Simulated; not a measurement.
# TaRu (P1): convergence with ecutrho ratio

Aim: find how far ecutrho ratio must go before the results for TaRu settle, at r2SCAN. This setting moves, with any that are tied to it; all else stays.

Everything below comes from runs of the program. Logs are shortened: lines on timing, memory, paths and dates and some standing lists are left out, and cuts for length are marked.

### 1 The cell of the first run

The typed cell holds 2 atoms: a = 2.867 Å, b = 2.867 Å, c = 4.162 Å, α = 90.00°, β = 90.00°, γ = 109.53°.

The cell comes from a database or a generator and needn't be the stable form of this composition.

The cell isn't the ideal one: atoms moved at random, drawn with an rms of 0.05 Å.

### 2 With ecutrho ratio 4

File input.yaml:

```yaml
crystal:
  lattice:
    - [1.654122, -2.341613, 0.0]
    - [1.654122, 2.341613, 0.0]
    - [0.0, 0.0, 4.162423]
  atoms:
    - { symbol: Ta, position: [0.508285, 0.509398, 0.495954] }
    - { symbol: Ru, position: [0.010428, -0.022121, -0.013838] }
hamiltonian:
  xc: r2scan
  pseudopotentials: { kind: paw, level: accurate }
kpoints:
  mp_grid: { grid: [7, 7, 5] }
scf:
  occupations: { method: fermi_dirac, width: 0.05 }
output:
  forces: true
  stress: true
  eigenvalues: true
basis:
  ecutrho_ratio: 4
```

Potentials or basis: built-in PAW earlier set.

On the command line:

```
> dft run input.yaml --threads 2 --pin off --max-ram 5632MiB --backend cpu --events-out ev --progress --plain --runs-dir out
```

Run time: 42 s. Hardware: 2 threads of Arm Neoverse V1, shared host; peak memory 0.62 GiB.

What came out:

| Property | Result |
| --- | --- |
| Free energy | -22684.0772 eV |
| Pressure | -4.3 GPa |
| Largest force | 0.534 eV/Å |
| Band gap on the k mesh | none (metal or under the smearing width) |

### 3 With ecutrho ratio 5

input.yaml: that of step 2 with these lines changed.

```diff
@@ -20,2 +20,2 @@
 basis:
-  ecutrho_ratio: 4
+  ecutrho_ratio: 5
```

Potentials or basis: built-in PAW earlier set.

On the command line:

```
> dft run input.yaml --threads 2 --pin off --max-ram 5632MiB --backend cpu --events-out ev --progress --plain --runs-dir out
```

Wall time 43 s (2 threads of Arm Neoverse V1, shared host); peak memory 0.69 GiB.

Results:

| Item | Value |
| --- | --- |
| Free energy | -22684.0773 eV |
| Pressure | -4.3 GPa |
| Largest force | 0.534 eV/Å |
| Band gap on the k mesh | none (metal or under the smearing width) |

### 4 With ecutrho ratio 6

input.yaml: that of step 3 with these lines changed.

```diff
@@ -20,2 +20,2 @@
 basis:
-  ecutrho_ratio: 5
+  ecutrho_ratio: 6
```

On the command line:

```
> dft run input.yaml --threads 2 --pin off --max-ram 5632MiB --backend cpu --events-out ev --progress --plain --runs-dir out
```

Run time: 45 s. Hardware: 2 threads of Arm Neoverse V1, shared host; peak memory 0.79 GiB.

Results:

```
Free energy            : -22684.0773 eV
Pressure               : -4.3 GPa
Largest force          : 0.534 eV/Å
Band gap on the k mesh : none (metal or under the smearing width)
```

### 5 With ecutrho ratio 8

input.yaml: that of step 4 with these lines changed.

```diff
@@ -20,2 +20,2 @@
 basis:
-  ecutrho_ratio: 6
+  ecutrho_ratio: 8
```

On the command line:

```
> dft run input.yaml --threads 2 --pin off --max-ram 5632MiB --backend cpu --events-out ev --progress --plain --runs-dir out
```

Run time: 48 s. Hardware: 2 threads of Arm Neoverse V1, shared host; peak memory 1 GiB.

The run converged. Its results:

- Free energy: -22684.0773 eV
- Pressure: -4.3 GPa
- Largest force: 0.534 eV/Å
- Band gap on the k mesh: none (metal or under the smearing width)

### 6 With ecutrho ratio 10

input.yaml: that of step 5 with these lines changed.

```diff
@@ -20,2 +20,2 @@
 basis:
-  ecutrho_ratio: 8
+  ecutrho_ratio: 10
```

Potentials or basis: built-in PAW earlier set.

On the command line:

```
> dft run input.yaml --threads 2 --pin off --max-ram 5632MiB --backend cpu --events-out ev --progress --plain --runs-dir out
```

Run time: 50 s. Hardware: 2 threads of Arm Neoverse V1, shared host; peak memory 1.2 GiB.

It converged, with:

| Property | Result |
| --- | --- |
| Free energy | -22684.0773 eV |
| Pressure | -4.3 GPa |
| Largest force | 0.534 eV/Å |
| Band gap on the k mesh | none (metal or under the smearing width) |

### 7 With ecutrho ratio 12

input.yaml: that of step 6 with these lines changed.

```diff
@@ -20,2 +20,2 @@
 basis:
-  ecutrho_ratio: 10
+  ecutrho_ratio: 12
```

Potentials or basis: built-in PAW earlier set.

On the command line:

```
> dft run input.yaml --threads 2 --pin off --max-ram 5632MiB --backend cpu --events-out ev --progress --plain --runs-dir out
```

Output:

```text
Warning: RAYON_NUM_THREADS=2 ignored (pool sized by the plan → 2); use --threads N
Ru: no accurate dataset and no `high` cutoffs over those recommended for this run, though `hamiltonian.pseudopotentials.level` is `accurate`: for each of these the run reads a file's first dataset; to run at a higher cutoff, type a higher `basis.ecutwfc`
Engine: dft, aarch64-unknown-linux-gnu
Pseudopotentials: kind: paw, level: accurate
Pseudopotential: Ta, paw, valence charge 27, recommended cutoff 640 eV (high), Ta.paw
Pseudopotential: Ru, paw, valence charge 16, recommended cutoff 990 eV (meta_gga), Ru.paw
Functional definition: r2SCAN
  parameter k0 = 0.174
  parameter k1 = 0.065
  parameter a1 = 4.9479
  exchange = r2scan_x(k0 = k0, k1 = k1, a1 = a1)
  correlation = r2scan_c
Crystal: 2 atoms, lattice volume = 32.245 Å³
Basis set: ecut = 990 eV, 2281 PW (Γ), exchange–correlation on 216×216×300 points (64 copies of the dense FFT grid, shifted against one another)
Bands: 26, of which v1, the nominal top of the filled ones, is band 22 counted from 1 (21 counted from 0)
Symmetry: 1 space group operations
Space group: P1 (ITA 1), of the structure as read, at distance tolerance 3.2e-5 Å
k-points: 123 of 245 (time reversal used)
Non-local potential: Ta, projectors of the file, l = 0: 3, l = 1: 3, l = 2: 2, l = 3: 3
Non-local potential: Ru, projectors of the file, l = 0: 3, l = 1: 2, l = 2: 2, l = 3: 2
PAW form: soft (Blöchl's): semilocal exchange-correlation on the pseudo side does not see the compensation charge
PAW frozen core: Ta, regenerated for the run's functional (the file was generated under x = pbe(κ = 0.804, μ = 0.2195149727645171), c = pbe(β = 0.06672455060314922))
PAW frozen core: Ru, regenerated for the run's functional (the file was generated under x = pbe(κ = 0.804, μ = 0.2195149727645171), c = pbe(β = 0.06672455060314922))
PAW one-centre angular grid: Ta, 974 points (default); XC on 227 of its mesh's 597 points in the sphere
PAW one-centre angular grid: Ru, 590 points (default); XC on 160 Gauss nodes
Initial density: superposition of atomic densities (chi_scale 0.1, normalization cell, long waves kept (reshape's long-wave potential 0.00 eV rms))
Initial wavefunctions: pseudopotential atomic-orbital guess
Functional: x = r2scan, c = r2scan; τ floored in thin density (d = 2e-4 eV/Å³)
SCF iter   1: F=—  HF=-22691.698877 eV  |F-HF|=—  |Δ(HF+E_count)|=         —  Δρ=3.13e-1  dr2=6.86e1  dr2_τ=1.37e1  ethr=3.10e-3  ⟨swp⟩=4.9  Hψ=11136  notcnv=0
preconditioner: auto → Kerker (q_TF=auto, 2.862 Å⁻¹)  [metal: Δε(μ)=0.003 eV  Ē_g=16.336 eV  σ=0.050 eV  W_gap=0.01  n_scr=16 (ndim 8)  ℏωp=34.0 eV  f_vac=0.000  D(μ)=2.09/eV (n_scr^D=22)]
SCF iter   2: F=—  HF=-22684.764946 eV  |F-HF|=—  |Δ(HF+E_count)|=    6.93e0  Δρ=1.22e-1  dr2=8.43e0  dr2_τ=2.29e1  ethr=3.10e-3  ⟨swp⟩=4.8  Hψ=8512  notcnv=0  defer=9
SCF iter   3: F=—  HF=-22684.101586 eV  |F-HF|=—  |Δ(HF+E_count)|=   6.63e-1  Δρ=3.59e-2  dr2=4.98e-1  dr2_τ=4.52e-2  ethr=3.10e-3  ⟨swp⟩=2.3  Hψ=6447  notcnv=0  defer=4
SCF iter   4: F=—  HF=-22684.076040 eV  |F-HF|=—  |Δ(HF+E_count)|=   2.55e-2  Δρ=1.63e-2  dr2=6.90e-2  dr2_τ=5.91e-2  ethr=1.16e-3  ⟨swp⟩=2.4  Hψ=4950  notcnv=0  defer=4
SCF iter   5: F=—  HF=-22684.077284 eV  |F-HF|=—  |Δ(HF+E_count)|=   1.24e-3  Δρ=4.73e-3  dr2=7.44e-3  dr2_τ=1.50e-3  ethr=1.60e-4  ⟨swp⟩=2.4  Hψ=4963  notcnv=0  defer=6
SCF iter   6: F=—  HF=-22684.077192 eV  |F-HF|=—  |Δ(HF+E_count)|=   9.17e-5  Δρ=1.86e-3  dr2=6.31e-4  dr2_τ=3.37e-4  ethr=1.73e-5  ⟨swp⟩=2.0  Hψ=5933  notcnv=0  defer=6
SCF iter   7: F=—  HF=-22684.077278 eV  |F-HF|=—  |Δ(HF+E_count)|=   8.58e-5  Δρ=5.07e-4  dr2=9.13e-5  dr2_τ=4.52e-5  ethr=1.47e-6  ⟨swp⟩=2.8  Hψ=6654  notcnv=0  defer=6
SCF iter   8: F=—  HF=-22684.077263 eV  |F-HF|=—  |Δ(HF+E_count)|=   1.49e-5  Δρ=5.40e-4  dr2=9.53e-5  dr2_τ=3.36e-5  ethr=2.12e-7  ⟨swp⟩=2.0  Hψ=5330  notcnv=0  defer=6
SCF iter   9: F=—  HF=-22684.077255 eV  |F-HF|=—  |Δ(HF+E_count)|=   7.83e-6  Δρ=1.11e-4  dr2=3.49e-6  dr2_τ=1.37e-7  ethr=2.12e-7  ⟨swp⟩=2.4  Hψ=5168  notcnv=0  defer=6
SCF iter  10: F=—  HF=-22684.077255 eV  |F-HF|=—  |Δ(HF+E_count)|=   3.76e-7  Δρ=3.17e-5  dr2=3.88e-7  dr2_τ=8.27e-8  ethr=8.11e-9  ⟨swp⟩=2.0  Hψ=5698  notcnv=0  defer=6
SCF iter  11: F=-22684.077255 eV  HF=-22684.077255 eV  |F-HF|=1.47e-9  |Δ(HF+E_count)|=   2.34e-9  Δρ=3.71e-6  dr2=3.78e-9  dr2_τ=2.56e-9  ethr=2.33e-10  ⟨swp⟩=5.5  Hψ=13195  notcnv=0
SCF 1 converged in 11 iterations: F = -22684.077255 eV  dr2 = 3.78e-9
SCF converged after 11 iterations
Free energy (F): -22684.077255 eV
Harris-Foulkes:  -22684.077255 eV  (|F-HF|=1.47e-9)
Internal energy: -22684.054407 eV  (E = F + TS)
E sigma→0 (E₀):  -22684.065831 eV
Entropy (-TS):   -0.022848 eV (-11.424 meV/atom)
Fermi energy:    22.736768 eV
--- Per-component energies (eV) ---
  E_band       = -110.981687
  E_kinetic    = 1327.237475
  E_local      = -11057.450138  (includes V_loc(G=0)·N_el)
  E_nonlocal   = 2982.581915
  E_hartree    = 3533.503031
  E_xc         = -877.131659
  E_vxc        = -735.735189  (∫ρ·V_xc dr)
  E_paw        = -10756.190496  (= ΣΔE_a)
  E_vpaw       = 261.380814  (= ΣTr[D̂ρ^β])
  E_aug_tail   = 0.000000  (compensation charges beyond the density's cutoff)
  E_vtau       = 43.997046  (kinetic-family band-sum trace: ∫τ·v_τ [+ j·A + Jᵃ·Aᵃ] dr)
  E_ewald      = -7836.170910
  E_core_change = -0.433625  (= ΣΔE_core)
  E_smearing   = -0.022848  (= −TS)
  E_closure    = 0.000000  (closes the sum)
  Σ components = -22684.077255   (vs F -22684.077255, Δ=0.00e0)
--- Forces (eV/Å), atoms counted from 1 ---
  atom   1  Ta    -0.22224845    -0.31726735    -0.36693546
  atom   2  Ru     0.22225210     0.31727560     0.36694327
  max |Σ_I F_I| component: 8.24e-6 eV/Å
--- Stress (GPa, compression-positive) ---
       -3.284492      -0.112660       0.178655
       -0.112660      -3.716206       0.201150
        0.178655       0.201150      -5.970451
  P = ⅓ Tr σ = -4.3237 GPa (-43.237 kbar)
--- Band table (eV; the first three rows and the last of 123) ---
  k-point 0: bands = ["-52.1336", "-47.0955", "-21.4575", "-21.2242", "-21.0637", "-12.9566", "-12.5331", "-12.3799", "2.6102", "2.6352", "2.6367", "2.6449", "2.6470", "2.6544", "2.7095", "14.1169", "17.0748", "18.9674", "19.9029", "21.0542", "22.3820", "22.4322", "23.7704", "25.2084", "26.5013", "26.7345"]
  k-point 1: bands = ["-52.1330", "-47.0967", "-21.4462", "-21.2223", "-21.0636", "-12.9874", "-12.5397", "-12.3796", "2.6093", "2.6351", "2.6365", "2.6450", "2.6458", "2.6534", "2.7092", "14.6284", "17.2710", "19.1375", "20.3337", "21.1989", "22.0678", "22.3509", "22.7013", "24.6336", "26.1157", "26.5697"]
  k-point 2: bands = ["-52.1320", "-47.0986", "-21.4276", "-21.2192", "-21.0635", "-13.0372", "-12.5504", "-12.3792", "2.6078", "2.6349", "2.6361", "2.6438", "2.6452", "2.6519", "2.7088", "15.8674", "17.3988", "19.5254", "20.9310", "21.1506", "21.5937", "21.7992", "22.2464", "23.3127", "25.5741", "25.6682"]
  k-point 122: bands = ["-52.0975", "-47.0325", "-21.4558", "-21.3936", "-21.1936", "-13.2543", "-12.8963", "-12.6076", "2.6155", "2.6221", "2.6382", "2.6481", "2.6608", "2.6617", "2.6829", "17.6651", "18.4436", "19.3366", "19.6129", "20.1267", "21.2802", "22.6663", "23.9826", "25.2871", "26.3802", "28.0185"]
```

Wall time 56 s (2 threads of Arm Neoverse V1, shared host); peak memory 1.4 GiB.

What came out:

- Free energy: -22684.0773 eV
- Pressure: -4.3 GPa
- Largest force: 0.534 eV/Å
- Band gap on the k mesh: none (metal or under the smearing width)

### 8 The series at a glance

| ecutrho ratio | energy less the tightest run, at zero smearing (meV/atom) | SCF cycles | CPU time (s) | peak memory (GiB) |
| --- | --- | --- | --- | --- |
| 4 | 0.00 | 11 | 83 | 0.62 |
| 5 | 0.00 | 11 | 85 | 0.69 |
| 6 | 0.00 | 11 | 89 | 0.79 |
| 8 | 0.00 | 11 | 95 | 1 |
| 10 | 0.00 | 11 | 100 | 1.2 |
| 12 | 0.00 | 11 | 110 | 1.4 |

Against the tightest run, the energy stays within 1 meV/atom from 4 on. The tightest run that finished is the yardstick and may itself not be fully converged.

Caveats: the PAW data sets come from PBE, with cores solved anew for the run's functional, which leaves a small shift of forces and pressure.
